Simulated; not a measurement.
EuCd2Sb2:

```
Eu Sb Cd
1.0
     4.74392    0.00000    0.00000
    -2.37196    4.10836    0.00000
     0.00000    0.00000    7.70452
Eu Sb Cd
1 2 2
Direct
  0.00000 0.00000 0.00000
  0.33333 0.66667 0.24559
  0.66667 0.33333 0.75441
  0.33333 0.66667 0.63470
  0.66667 0.33333 0.36530
```

The cell is a database's computed one.

Base run:

| Property | Result |
| --- | --- |
| Program | unnamed code |
| Functional | PBE |
| Potentials or basis | built-in PAW |
| Cutoff | 420 eV (not typed: the program's choice for these potentials) |
| k mesh | 7 × 7 × 4 |
| Occupations | gaussian, width 0.015 eV |
| Spin | collinear spin, ferromagnetic start |
| Starting moments | [7.0, 0.0, 0.0, 0.0, 0.0] μB |

Its results: band gap on the k mesh none (metal or under the smearing width); pressure 0.6 GPa; net moment 6.97 μB per cell; site moments Eu +6.86; Sb -0.02; Cd -0.00 μB; largest force 0.133 eV/Å.

Problem. The run is repeated on the same cell with these changes: functional from PBE to revPBE; occupations from gaussian, width 0.015 eV to fermi-dirac, width 0.05 eV. What comes out?

Solution. Band gap on the k mesh none (metal or under the smearing width); pressure 2.0 GPa; net moment 6.96 μB per cell; site moments Eu +6.86; Sb -0.02; Cd -0.00 μB; largest force 0.157 eV/Å.

Caveats: spin-orbit coupling is left out, which moves the levels of the heavy elements; a cell with one magnetic atom can't hold antiferromagnetic order, which such compounds often take; without U or exact exchange the f levels are misplaced, which can close gaps and shift moments and volumes; the PAW data sets come from PBE, with cores solved anew for the run's functional, which leaves a small shift of forces and pressure (some runs).

Wall-clock times with 5 atoms in the input: PBE single point, 6.5 s on 2 threads of AMD EPYC 9R45 (Zen 5); revPBE band structure, 32 s on 2 threads of Intel Xeon 6975P-C (Granite Rapids). Launch command: `dft run input.yaml --threads 2 --pin off --max-ram 5632MiB --backend cpu --events-out ev --progress --plain --runs-dir out`. This isn't a like-for-like benchmark. The hosts were shared, and the program was a development build.
